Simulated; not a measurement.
**Zone-centre phonons of TiRu: input and output**

Computed with DFT PBE, scalar-relativistic, plane waves, PAW.

It can be run as:
```bash
dft run input.yaml --threads 1 --pin off --backend cpu --events-out ev --progress --plain --runs-dir out  # memory cap (--max-ram) not shown
```

Input (bare energies are in eV):
```yaml
crystal:
  lattice:
    - [3.0817413864, 0.0, 0.0]
    - [0.0, 3.0817413864, 0.0]
    - [0.0, 0.0, 3.0817413864]
  atoms:
    - { symbol: Ti, position: [0.5, 0.5, 0.5] }
    - { symbol: Ru, position: [0.0, 0.0, 0.0] }
basis:
  ecutwfc: 420
kpoints:
  mp_grid: { grid: [14, 14, 14] }
hamiltonian:
  xc: pbe
scf:
  occupations: { method: fermi_dirac, width: 0.15 }
output:
  eigenvalues: true
phonons:
  method: dfpt
  eigenvectors: true
```

Results section of the output:
```
--- Phonons (Γ-DFPT): 2 representative perturbations + reference, on 288 of 2744 k-points (Σ response iterations 7) ---
  k mesh reduced under 8 symmetry operations, with k and −k counted as one. Each operation leaves every solved perturbation unchanged. A smaller set is not used because it would not reduce the number of displacements ...
  ASR residual: 3.875e-4 → 0.000e0 eV/Å²; symmetrization residual: 4.931e-6 eV/Å²
  ASR residual per site (eV/Å²): 3.88e-4 2.25e-4
  Γ frequencies (cm⁻¹): 0.00 0.00 0.00 215.24 215.24 215.24
  non-analytic LO–TO correction: not included (Born effective charges unavailable; polar crystals: no LO–TO splitting at Γ)
```

In a metal, frequencies and elastic constants depend on the k mesh and the smearing, soft modes and shear constants most.

Time and hardware: the PBE phonon run behind this took 77 s of wall time on one thread (processor not recorded). The program was a development build.
